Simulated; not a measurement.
All numbers below come from DFT PBE, scalar-relativistic, plane waves, PAW.

Settings: cutoff 420 eV, Γ-centred mesh 6×6×6 on the computed 5-atom cell, Gaussian smearing of 0.02 eV; no spin polarisation.

```yaml
crystal:
  lattice:
    - [2.94911, 1.70267, 2.72445]
    - [-2.94911, 1.70267, 2.72445]
    - [0.00000, -3.40534, 2.72445]
  atoms:
    - { symbol: Tl, position: [0.98101, 0.98101, 0.98101] }
    - { symbol: I, position: [0.49378, 0.49378, 0.49378] }
    - { symbol: O, position: [0.89746, 0.48862, 0.47684] }
    - { symbol: O, position: [0.47684, 0.89746, 0.48862] }
    - { symbol: O, position: [0.48862, 0.47684, 0.89746] }
```

**Question.** Is this geometry at equilibrium? Which atom feels the largest force?

**Answer.** It isn't. Atom 3 (O) feels (3.45, 2.06, 0.93) eV/Å, 4.126 eV/Å in size, and symmetry-related atoms feel the same size.

**Question.** Give all forces and the stress.

**Answer.**
```
atom Fx Fy Fz
 Tl1   0.000   0.000   0.084
  I2   0.000   0.000  -2.879
  O3   3.450   2.062   0.932
  O4  -3.511   1.957   0.932
  O5   0.060  -4.019   0.932
```
Stress (GPa, compression positive):
```
23.53  0.00  0.00
 0.00 23.53  0.00
 0.00  0.00  7.76
```

Spin–orbit coupling is left out, which can shift energies with elements as heavy as these.

The PBE single point behind this (5 atoms in its input) took 15 s (wall time) on one thread (processor not recorded). The program was a development build.
